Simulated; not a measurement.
# Te2Pd (Merenskyite) (P-3m1): notebook

Aim: see how the results for Te2Pd (Merenskyite) move with the level of theory and the settings. Levels: RPBE, revPBE, PBE+D3(BJ), PBE+D4, BLYP. Tasks: relaxation of cell and atoms.

Program: an electronic-structure code. These are calculated values, not measurements. Logs are shortened: lines on timing, memory, paths and dates and some standing lists are left out, and cuts for length are marked.

**1. The structure**

The structure is trigonal, space group P-3m1 (No. 164). The conventional cell has a = 4.037 Å, b = 4.037 Å, c = 5.126 Å, α = 90.00°, β = 90.00°, γ = 120.00°. Around Te (site symmetry 3m) lie 3 Pd at 2.66 Å. Pd (site symmetry -3m) has 6 Te at 2.66 Å as nearest neighbours.

**2. Relaxation of cell and atoms, RPBE**

Contents of input.yaml:

```yaml
crystal:
  lattice:
    - [4.0365, 0.0, 0.0]
    - [-2.01825, 3.4957115424, 0.0]
    - [0.0, 0.0, 5.1262]
  atoms:
    - { symbol: Te, position: [0.6666666667, 0.3333333333, 0.75] }
    - { symbol: Te, position: [0.3333333333, 0.6666666667, 0.25] }
    - { symbol: Pd, position: [0.0, 0.0, 0.0] }
hamiltonian:
  xc: rpbe
  pseudopotentials: { kind: paw }
kpoints:
  mp_grid: { grid: [8, 8, 5] }
scf:
  occupations: { method: fermi_dirac, width: 0.05 }
output:
  forces: true
  stress: true
relax:
  f_tol: 0.01
  max_steps: 40
  cell: { stress_tol: 0.05 }
```

Potentials or basis: built-in PAW.

Launch:

```
$ dft run input.yaml --threads 2 --pin off --max-ram 5632MiB --backend cpu --events-out ev --progress --plain --runs-dir out
```

The program printed:

```text
Warning: RAYON_NUM_THREADS=2 ignored (pool sized by the plan → 2); use --threads N
Engine: dft, x86_64-unknown-linux-gnu
Pseudopotentials: kind: paw
Pseudopotential: Te, paw, valence charge 16, recommended cutoff 420 eV (normal), Te.paw
Pseudopotential: Pd, paw, valence charge 18, recommended cutoff 420 eV (normal), Pd.paw
Functional definition: RPBE
  parameter kappa = 0.804
  parameter beta = 0.06672455060314922
  exchange = rpbe_x(kappa = kappa, mu = beta*pi^2/3)
  correlation = pbe_c(beta = beta)
Crystal: 3 atoms, lattice volume = 72.333 Å³
Basis set: ecut = 420 eV, 1409 PW (Γ), exchange–correlation on 54×54×72 points (8 copies of the dense FFT grid, shifted against one another)
Bands: 30, of which v1, the nominal top of the filled ones, is band 25 counted from 1 (24 counted from 0)
Symmetry: 12 space group operations
Space group: P-3m1 (ITA 164), of the structure as read, at distance tolerance 4.2e-5 Å
k-points: 40 of 320
Non-local potential: Te, projectors of the file, l = 0: 2, l = 1: 2, l = 2: 2, l = 3: 2
Non-local potential: Pd, projectors of the file, l = 0: 2, l = 1: 2, l = 2: 2, l = 3: 1
PAW form: soft (Blöchl's): semilocal exchange-correlation on the pseudo side does not see the compensation charge
PAW frozen core: Te, regenerated for the run's functional, and the local potential with it (the file was generated under x = pbe(κ = 0.804, μ = 0.2195149727645171), c = pbe(β = 0.06672455060314922))
PAW frozen core: Pd, regenerated for the run's functional, and the local potential with it (the file was generated under x = pbe(κ = 0.804, μ = 0.2195149727645171), c = pbe(β = 0.06672455060314922))
PAW one-centre angular grid: Te, 590 points (default); XC on 64 Gauss nodes
PAW one-centre angular grid: Pd, 590 points (default); XC on 64 Gauss nodes
Initial density: superposition of atomic densities (neutral atoms: chi_scale 0, normalization atom), corrected by the library's trained network
Initial wavefunctions: pseudopotential atomic-orbital guess
Functional: x = rpbe, c = pbe(β = 0.06672455060314922)
SCF iter   1: F=—  HF=-20958.924337 eV  |F-HF|=—  |Δ(HF+E_count)|=         —  Δρ=1.78e-3  dr2=1.15e-3  ethr=1.77e-3  ⟨swp⟩=6.6  Hψ=5283  notcnv=0
preconditioner: auto → LDOS  [metal: Δε(μ)=0.046 eV  Ē_g=9.007 eV  σ=0.050 eV  W_gap=0.22  n_scr=22 (ndim 8)  ℏωp=20.5 eV  f_vac=0.014  D(μ)=1.95/eV (n_scr^D=20)  β→1.0]
SCF iter   2: F=—  HF=-20958.926235 eV  |F-HF|=—  |Δ(HF+E_count)|=   1.90e-3  Δρ=6.97e-4  dr2=3.48e-4  ethr=2.29e-6  ⟨swp⟩=3.0  Hψ=2698  notcnv=0  defer=2
SCF iter   3: F=—  HF=-20958.926139 eV  |F-HF|=—  |Δ(HF+E_count)|=   9.55e-5  Δρ=2.52e-4  dr2=5.35e-5  ethr=6.96e-7  ⟨swp⟩=2.0  Hψ=2118  notcnv=0  defer=3
SCF iter   4: F=—  HF=-20958.926148 eV  |F-HF|=—  |Δ(HF+E_count)|=   8.46e-6  Δρ=8.45e-5  dr2=3.68e-6  ethr=1.07e-7  ⟨swp⟩=2.0  Hψ=2036  notcnv=0  defer=3
SCF iter   5: F=—  HF=-20958.926149 eV  |F-HF|=—  |Δ(HF+E_count)|=   1.24e-6  Δρ=1.79e-5  dr2=2.75e-7  ethr=7.36e-9  ⟨swp⟩=2.0  Hψ=2036  notcnv=0  defer=3
SCF iter   6: F=-20958.926149 eV  HF=-20958.926149 eV  |F-HF|=1.32e-8  |Δ(HF+E_count)|=   3.45e-7  Δρ=5.59e-6  dr2=2.32e-8  ethr=2.00e-10  ⟨swp⟩=5.0  Hψ=4163  notcnv=0
SCF 1 converged in 6 iterations: F = -20958.926149 eV  dr2 = 2.32e-8
relax step   1: F+E_penalty+E_count = -20958.92614937 eV  Δ(F+E_penalty+E_count) = +0.000e0 eV  max|allowed force component| = 1.027e0 eV/Å  Δτ_max = 0.0000 Å  P = +8.982 GPa  Ω = 72.333 Å³  (6 SCF iters, dr2 threshold 1.00e-7 eV, accepted)
Crystal: 3 atoms, lattice volume = 82.373 Å³
Basis set: ecut = 420 eV, 1595 PW (Γ), exchange–correlation on 54×54×72 points (8 copies of the dense FFT grid, shifted against one another)
Initial density: handed on by an earlier stage of this run
Initial wavefunctions: those handed on with the density
iter 1 solved again at ethr=1.98e-3 eV; its pass at ethr=3.10e-3 eV (dr2=9.88e-1 eV) is discarded
SCF iter   1: F=—  HF=-20959.024560 eV  |F-HF|=—  |Δ(HF+E_count)|=         —  Δρ=2.72e-2  dr2=9.90e-1  ethr=1.98e-3  ⟨swp⟩=1.0  Hψ=7272  notcnv=0
preconditioner: auto → LDOS  [metal: Δε(μ)=0.018 eV  Ē_g=8.145 eV  σ=0.050 eV  W_gap=0.09  n_scr=22 (ndim 8)  ℏωp=19.2 eV  f_vac=0.021  D(μ)=1.87/eV (n_scr^D=8)  β→1.0]
SCF iter   2: F=—  HF=-20958.903322 eV  |F-HF|=—  |Δ(HF+E_count)|=   1.21e-1  Δρ=1.26e-2  dr2=1.19e-1  ethr=1.98e-3  ⟨swp⟩=2.3  Hψ=1695  notcnv=0
SCF iter   3: F=—  HF=-20958.902138 eV  |F-HF|=—  |Δ(HF+E_count)|=   1.18e-3  Δρ=4.53e-3  dr2=1.96e-2  ethr=2.38e-4  ⟨swp⟩=2.0  Hψ=2671  notcnv=0  defer=6
SCF iter   4: F=—  HF=-20958.899792 eV  |F-HF|=—  |Δ(HF+E_count)|=   2.35e-3  Δρ=9.58e-4  dr2=1.02e-3  ethr=3.92e-5  ⟨swp⟩=2.0  Hψ=1450  notcnv=0  defer=6
SCF iter   5: F=—  HF=-20958.899754 eV  |F-HF|=—  |Δ(HF+E_count)|=   3.80e-5  Δρ=1.31e-4  dr2=1.27e-5  ethr=2.03e-6  ⟨swp⟩=2.6  Hψ=1986  notcnv=0  defer=6
SCF iter   6: F=—  HF=-20958.899779 eV  |F-HF|=—  |Δ(HF+E_count)|=   2.51e-5  Δρ=3.11e-5  dr2=8.48e-7  ethr=2.54e-8  ⟨swp⟩=2.0  Hψ=2064  notcnv=0  defer=6
[... 36 lines left out ...]
SCF iter   4: F=-20959.125014 eV  HF=-20959.125014 eV  |F-HF|=1.13e-8  |Δ(HF+E_count)|=   6.17e-7  Δρ=1.20e-5  dr2=8.20e-8  ethr=6.00e-10  ⟨swp⟩=3.5  Hψ=5259  notcnv=0
SCF 5 converged in 4 iterations: F = -20959.125014 eV  dr2 = 8.20e-8
relax step   5: F+E_penalty+E_count = -20959.12501389 eV  Δ(F+E_penalty+E_count) = -2.132e-3 eV  max|allowed force component| = 9.373e-3 eV/Å  Δτ_max = 0.0175 Å  P = +0.037 GPa  Ω = 78.550 Å³  energy of the carried Pulay correction = -1.582e-3 eV  (4 SCF iters, dr2 threshold 3.00e-7 eV, accepted)
Crystal: 3 atoms, lattice volume = 78.739 Å³
iter 1 solved again at ethr=1.09e-7 eV; its pass at ethr=3.10e-3 eV (dr2=5.44e-5 eV) is discarded
SCF iter   1: F=—  HF=-20959.125077 eV  |F-HF|=—  |Δ(HF+E_count)|=         —  Δρ=1.99e-4  dr2=3.65e-5  ethr=1.09e-7  ⟨swp⟩=3.0  Hψ=6376  notcnv=0
preconditioner: auto → LDOS  [metal: Δε(μ)=0.036 eV  Ē_g=8.471 eV  σ=0.050 eV  W_gap=0.17  n_scr=22 (ndim 8)  ℏωp=19.6 eV  f_vac=0.018  D(μ)=1.92/eV (n_scr^D=8)  β→1.0]
SCF iter   2: F=—  HF=-20959.125091 eV  |F-HF|=—  |Δ(HF+E_count)|=   1.40e-5  Δρ=5.46e-5  dr2=2.08e-6  ethr=7.30e-8  ⟨swp⟩=2.3  Hψ=1710  notcnv=0
SCF iter   3: F=—  HF=-20959.125089 eV  |F-HF|=—  |Δ(HF+E_count)|=   2.04e-6  Δρ=3.45e-5  dr2=7.01e-7  ethr=4.16e-9  ⟨swp⟩=2.0  Hψ=2195  notcnv=0
SCF iter   4: F=-20959.125088 eV  HF=-20959.125088 eV  |F-HF|=3.17e-10  |Δ(HF+E_count)|=   1.87e-7  Δρ=5.64e-6  dr2=2.20e-8  ethr=5.24e-11  ⟨swp⟩=4.0  Hψ=5793  notcnv=0
SCF 6 converged in 4 iterations: F = -20959.125088 eV  dr2 = 2.20e-8
relax step   6: F+E_penalty+E_count = -20959.12508845 eV  Δ(F+E_penalty+E_count) = -7.456e-5 eV  max|allowed force component| = 1.511e-3 eV/Å  Δτ_max = 0.0037 Å  P = -0.004 GPa  Ω = 78.739 Å³  energy of the carried Pulay correction = -1.628e-3 eV  (4 SCF iters, dr2 threshold 2.62e-8 eV, accepted)
Basis set: ecut = 420 eV, 1529 PW (Γ), exchange–correlation on 60×60×72 points (8 copies of the dense FFT grid, shifted against one another)
Initial wavefunctions: pseudopotential atomic-orbital guess (no wavefunctions were taken with the density)
iter 1 solved again at ethr=7.89e-8 eV; its pass at ethr=3.10e-3 eV (dr2=3.94e-5 eV) is discarded
SCF iter   1: F=—  HF=-20959.124231 eV  |F-HF|=—  |Δ(HF+E_count)|=         —  Δρ=4.37e-4  dr2=4.43e-6  ethr=7.89e-8  ⟨swp⟩=3.9  Hψ=8378  notcnv=0
preconditioner: auto → LDOS  [metal: Δε(μ)=0.036 eV  Ē_g=8.470 eV  σ=0.050 eV  W_gap=0.18  n_scr=22 (ndim 8)  ℏωp=19.6 eV  f_vac=0.017  D(μ)=1.92/eV (n_scr^D=8)  β→1.0]
SCF iter   2: F=—  HF=-20959.126409 eV  |F-HF|=—  |Δ(HF+E_count)|=   2.18e-3  Δρ=2.90e-5  dr2=3.95e-7  ethr=8.87e-9  ⟨swp⟩=2.0  Hψ=2167  notcnv=0
SCF iter   3: F=—  HF=-20959.126409 eV  |F-HF|=—  |Δ(HF+E_count)|=   2.86e-7  Δρ=1.28e-5  dr2=1.17e-7  ethr=7.91e-10  ⟨swp⟩=2.0  Hψ=2202  notcnv=0
SCF iter   4: F=—  HF=-20959.126409 eV  |F-HF|=—  |Δ(HF+E_count)|=   1.51e-7  Δρ=2.43e-6  dr2=7.05e-9  ethr=2.34e-10  ⟨swp⟩=2.0  Hψ=2039  notcnv=0
SCF iter   5: F=—  HF=-20959.126409 eV  |F-HF|=—  |Δ(HF+E_count)|=   1.43e-8  Δρ=1.78e-6  dr2=2.88e-9  ethr=1.41e-11  ⟨swp⟩=2.0  Hψ=2048  notcnv=0
SCF iter   6: F=—  HF=-20959.126409 eV  |F-HF|=—  |Δ(HF+E_count)|=  5.42e-10  Δρ=2.69e-7  dr2=3.50e-11  ethr=5.76e-12  ⟨swp⟩=2.0  Hψ=2038  notcnv=0
SCF iter   7: F=-20959.126409 eV  HF=-20959.126409 eV  |F-HF|=0.00e0  |Δ(HF+E_count)|=  2.26e-10  Δρ=9.88e-8  dr2=8.14e-12  ethr=1.00e-12  ⟨swp⟩=6.5  Hψ=5211  notcnv=0
SCF 7 converged in 7 iterations: F = -20959.126409 eV  dr2 = 8.14e-12
relax step   7: F+E_penalty+E_count = -20959.12640883 eV  Δ(F+E_penalty+E_count) = -1.320e-3 eV  max|allowed force component| = 1.385e-3 eV/Å  Δτ_max = 0.0000 Å  P = -0.016 GPa  Ω = 78.739 Å³  stress off target by 2.82e-2 GPa  SCF on the basis re-selected at this cell (its energy is not comparable with the rows above)  (7 SCF iters)
basis re-selected at this cell: Δ(F+E_penalty+E_count) = -1.320e-3 eV, ΔP = -0.012 GPa vs the last step (what re-selecting the basis moved, of the pressure what is left beyond the Pulay correction that the steps carried, after the strain that the cell walked since its last selection, with what the two solves' SCF thresholds leave and, on support functions, any second-order correction that the steps lacked; it is no measure of the basis error at this ecutwfc). The dense FFT grid was sized anew with the basis: this SCF ran on 30×30×36 points, the steps before it on 27×27×36, so part of this shift can come from that change (see relax.cell in the input reference). This SCF's stress stands 2.82e-2 GPa from its target on what of the cell is left free (relax.cell.stress_tol is 5.00e-2 GPa) and its largest allowed force component is 1.39e-3 eV/Å (relax.f_tol is 1.00e-2 eV/Å): within both
SCF converged after 7 iterations
Free energy (F): -20959.126409 eV
Harris-Foulkes:  -20959.126409 eV  (|F-HF|=0.00e0)
Internal energy: -20959.111133 eV  (E = F + TS)
E sigma→0 (E₀):  -20959.118771 eV
Entropy (-TS):   -0.015276 eV (-5.092 meV/atom)
Fermi energy:    11.624006 eV
--- Per-component energies (eV) ---
  E_band       = -740.081923
  E_kinetic    = 872.372817
  E_local      = -5028.473745  (includes V_loc(G=0)·N_el)
  E_nonlocal   = -406.967195
  E_hartree    = 2664.478265
  E_xc         = -417.065755
  E_vxc        = -418.706915  (∫ρ·V_xc dr)
  E_paw        = -13100.020926  (= ΣΔE_a)
  E_vpaw       = -1087.263150  (= ΣTr[D̂ρ^β])
  E_aug_tail   = -0.000185  (compensation charges beyond the density's cutoff)
  E_ewald      = -5543.247598
  E_core_change = -0.186810  (= ΣΔE_core)
  E_smearing   = -0.015276  (= −TS)
  E_closure    = 0.000000  (closes the sum)
  Σ components = -20959.126409   (vs F -20959.126409, Δ=0.00e0)
--- Forces (eV/Å), atoms counted from 1 ---
  atom   1  Te    -0.00000000     0.00000000     0.00138512
  atom   2  Te     0.00000000    -0.00000000    -0.00138512
  atom   3  Pd    -0.00000000     0.00000000     0.00000000
  max |Σ_I F_I| component: 8.67e-19 eV/Å
--- Stress (GPa, compression-positive) ---
       -0.028163      -0.000000      -0.000000
       -0.000000      -0.028163      -0.000000
       -0.000000      -0.000000       0.007666
  P = ⅓ Tr σ = -0.0162 GPa (-0.162 kbar)
--- Relaxed structure (6 steps of the walk, 5 accepted, 1 SCFs on fresh bases) ---
  F+E_penalty+E_count = -20959.12640883 eV   max|allowed force component| = 1.385e-3 eV/Å   (the final SCF, on the basis selected at the relaxed cell)
  cell:  # Å, volume = 78.7385 Å³
    - [4.1401367894177845, -4.820001717975651e-34, 1.8049925587243302e-17]
    - [-2.0700683947088923, 3.585463634778346, -9.024962793621659e-18]
    - [2.2922712385732068e-17, -1.2558367976887188e-32, 5.304289413945293]
  atoms:
    - { symbol: Te, position: [0.6666666666666666, 0.33333333333333337, 0.7420472372794883] }
    - { symbol: Te, position: [0.33333333333333337, 0.6666666666666667, 0.25795276272051165] }
    - { symbol: Pd, position: [1.2765217088072302e-34, 9.947541347544251e-36, -7.418412301374843e-68] }
```

Wall time 78 s (2 threads of Intel Xeon at 2.50GHz (Skylake/Cascade Lake), shared host); peak memory 0.43 GiB.

What came out:

```
Free energy                            : -20959.1264 eV
Relaxed volume                         : 26.25 Å³/atom
Relaxed cell                           : a = 4.140 Å, b = 4.140 Å, c = 5.304 Å, α = 90.00°, β = 90.00°, γ = 120.00°
Space group after relaxing (to 0.05 Å) : P-3m1 (No. 164)
Energy gained by relaxing              : 66.8 meV/atom
Ionic steps                            : 6
Pressure after relaxing                : 0.0 GPa
```

Step by step:
| step | energy change (eV) | largest force (eV/Å) | volume (Å³) |
| --- | --- | --- | --- |
| 1 | 0.0000 | 1.0269 | 72.33 |
| 2 | -0.1947 | 0.0732 | 77.27 |
| 3 | -0.1967 | 0.0542 | 77.66 |
| 4 | -0.1989 | 0.0094 | 78.55 |
| 5 | -0.1989 | 0.0015 | 78.74 |
| 6 | -0.2003 | 0.0014 | 78.74 |

Final structure:
```
Te Pd
1.0
     4.14014    0.00000    0.00000
    -2.07007    3.58546    0.00000
     0.00000    0.00000    5.30429
Te Pd
2 1
Direct
  0.66667 0.33333 0.74205
  0.33333 0.66667 0.25795
  0.00000 0.00000 0.00000
```

Caveat: the plane-wave basis is chosen anew once the cell has moved, so the energies of steps on either side of that aren't comparable; the PAW data sets come from PBE, with cores solved anew for the run's functional, which leaves a small shift of forces and pressure. RPBE and its kin give volumes clearly too large for solids.

**3. Relaxation of cell and atoms, revPBE**

input.yaml: that of step 2 with these lines changed.

```diff
@@ -10,3 +10,3 @@
 hamiltonian:
-  xc: rpbe
+  xc: revpbe
   pseudopotentials: { kind: paw }
@@ -19,2 +19,6 @@
   stress: true
+  write_density: true
+  write_potential: true
+  elf: true
+  volumetric_format: npy
 relax:
```

Potentials or basis: built-in PAW.

Launch:

```
$ dft run input.yaml --threads 2 --pin off --max-ram 5632MiB --backend cpu --events-out ev --progress --plain --runs-dir out
```

The program printed:

```text
Warning: RAYON_NUM_THREADS=2 ignored (pool sized by the plan → 2); use --threads N
[... 4 set-up lines as earlier in the session ...]
Functional definition: revPBE
  parameter kappa = 1.245
[... 1 set-up line as earlier in the session ...]
  exchange = pbe_x(kappa = kappa, mu = beta*pi^2/3)
[... 1 set-up line as earlier in the session ...]
Crystal: 3 atoms, lattice volume = 72.333 Å³
Basis set: ecut = 420 eV, 1409 PW (Γ), exchange–correlation on 54×54×72 points (8 copies of the dense FFT grid, shifted against one another)
Bands: 30, of which v1, the nominal top of the filled ones, is band 25 counted from 1 (24 counted from 0)
[... 2 set-up lines as earlier in the session ...]
k-points: 40 of 320
[... 2 set-up lines as earlier in the session ...]
[... 114 lines left out ...]
  atom   1  Te     0.00000000    -0.00000000     0.00067389
  atom   2  Te     0.00000000     0.00000000    -0.00067389
  atom   3  Pd     0.00000000     0.00000000     0.00000000
  max |Σ_I F_I| component: 1.08e-19 eV/Å
--- Stress (GPa, compression-positive) ---
       -0.015313      -0.000000      -0.000000
       -0.000000      -0.015313      -0.000000
       -0.000000      -0.000000      -0.020998
  P = ⅓ Tr σ = -0.0172 GPa (-0.172 kbar)
--- Band table (eV; the first three rows and the last of 40) ---
  k-point 0: bands = ["-73.2033", "-38.9607", "-38.9607", "-38.8787", "-25.4902", "-25.4877", "-25.4877", "-25.4866", "-25.4695", "-25.4695", "-25.4495", "-25.4495", "-25.4484", "-25.4484", "-1.2519", "1.6337", "6.1186", "7.0453", "7.0453", "8.6111", "8.6111", "9.5883", "11.6694", "11.6694", "12.4702", "12.4702", "13.4526", "15.0099", "16.6334", "18.1902"]
  k-point 1: bands = ["-73.2033", "-38.9607", "-38.9607", "-38.8787", "-25.4900", "-25.4867", "-25.4863", "-25.4863", "-25.4716", "-25.4716", "-25.4492", "-25.4492", "-25.4479", "-25.4479", "-1.0749", "1.1632", "6.7280", "7.0762", "7.0762", "8.6022", "8.6022", "9.6281", "11.3433", "11.3433", "12.5875", "12.8858", "12.8858", "15.3496", "17.2047", "17.8581"]
  k-point 2: bands = ["-73.2033", "-38.9607", "-38.9607", "-38.8787", "-25.4896", "-25.4871", "-25.4825", "-25.4825", "-25.4762", "-25.4762", "-25.4491", "-25.4491", "-25.4472", "-25.4472", "-0.5696", "0.2822", "7.1280", "7.1280", "7.7914", "8.5896", "8.5896", "9.8268", "11.0123", "11.0123", "11.1593", "13.3976", "13.3976", "16.2093", "17.3934", "17.3934"]
  k-point 39: bands = ["-73.2033", "-38.9623", "-38.9618", "-38.8786", "-25.4899", "-25.4895", "-25.4835", "-25.4768", "-25.4757", "-25.4749", "-25.4486", "-25.4478", "-25.4475", "-25.4463", "0.6044", "0.7362", "6.4527", "6.6931", "7.5647", "8.0678", "8.3700", "8.7435", "8.8536", "9.3870", "9.6378", "13.3809", "13.8676", "17.8112", "18.2975", "19.2161"]
--- Relaxed structure (6 steps of the walk, 5 accepted, 1 SCFs on fresh bases) ---
  F+E_penalty+E_count = -20951.80849707 eV   max|allowed force component| = 6.739e-4 eV/Å   (the final SCF, on the basis selected at the relaxed cell)
  cell:  # Å, volume = 77.9136 Å³
    - [4.128518721240287, 0.0, 1.567526163007098e-17]
    - [-2.0642593606201434, 3.5754020925937335, -7.837630815035493e-18]
    - [1.9906980346288297e-17, -6.634609497223421e-33, 5.278298965334187]
  atoms:
    - { symbol: Te, position: [0.6666666666666666, 0.3333333333333333, 0.7406815994054325] }
    - { symbol: Te, position: [0.3333333333333333, 0.6666666666666666, 0.2593184005945675] }
    - { symbol: Pd, position: [1.892826965419786e-35, -9.335384956926145e-35, -1.1280113118078417e-19] }
```

v_z.tsv:

```text
# z_ang	v_es[eV]	v_tot[eV]
# format = dft-planar-average/11
# xc	revpbe
# density_cutoff_ev	1680
# datasets	Te=:simpson_from_first_knot:soft:shift=437016	Pd=:simpson_from_first_knot:soft:shift=296201
# lattice	4.128518721	0.000000000	0.000000000
# lattice	-2.064259361	3.575402093	-0.000000000
# lattice	0.000000000	-0.000000000	5.278298965
# sites	3
# site	52	2.064259361	1.191800698	3.909538920
# site	52	0.000000000	2.383601395	1.368760046
# site	46	0.000000000	-0.000000000	-0.000000000
0.000000	3.631480e0	-8.200272e0
0.146619	3.870771e0	-7.919738e0
0.293239	4.382286e0	-7.295996e0
0.439858	4.809281e0	-6.708302e0
0.586478	5.355318e0	-5.968315e0
0.733097	6.460783e0	-4.690508e0
[... 28 lines left out ...]
4.985060	4.382286e0	-7.295996e0
5.131680	3.870771e0	-7.919738e0
```

Run time: 88 s. Hardware: 2 threads of Intel Xeon at 2.50GHz (Skylake/Cascade Lake), shared host; peak memory 0.44 GiB.

What came out:

```
Free energy                            : -20951.8085 eV
Relaxed volume                         : 25.97 Å³/atom
Relaxed cell                           : a = 4.129 Å, b = 4.129 Å, c = 5.278 Å, α = 90.00°, β = 90.00°, γ = 120.00°
Space group after relaxing (to 0.05 Å) : P-3m1 (No. 164)
Energy gained by relaxing              : 59.0 meV/atom
Ionic steps                            : 6
Pressure after relaxing                : 0.0 GPa
Band gap on the k mesh                 : none (metal or under the smearing width)
```

The path:
| step | energy change (eV) | largest force (eV/Å) | volume (Å³) |
| --- | --- | --- | --- |
| 1 | 0.0000 | 1.0032 | 72.33 |
| 2 | -0.1740 | 0.0985 | 77.51 |
| 3 | -0.1752 | 0.0207 | 78.40 |
| 4 | -0.1759 | 0.0007 | 77.95 |
| 5 | -0.1759 | 0.0008 | 77.91 |
| 6 | -0.1771 | 0.0007 | 77.91 |

Final structure:
```
CELL_PARAMETERS angstrom
4.12852 0.00000 0.00000
-2.06426 3.57540 0.00000
0.00000 0.00000 5.27830
ATOMIC_POSITIONS crystal
Te 0.66667 0.33333 0.74068
Te 0.33333 0.66667 0.25932
Pd 0.00000 0.00000 0.00000
```

Levels at points of the mesh, in eV from the Fermi level:
```
            k point  band 23  band 24  band 25  band 26  band 27  band 28
 (0.00, 0.00, 0.00)    -0.11    -0.11     0.69     0.69     1.67     3.23
(0.00, -0.50, 0.00)    -2.86    -2.75    -2.29     0.08     2.10     3.96
```

Caveat: the plane-wave basis is chosen anew once the cell has moved, so the energies of steps on either side of that aren't comparable; the PAW data sets come from PBE, with cores solved anew for the run's functional, which leaves a small shift of forces and pressure.

(Part 1 of 2 ends here.)
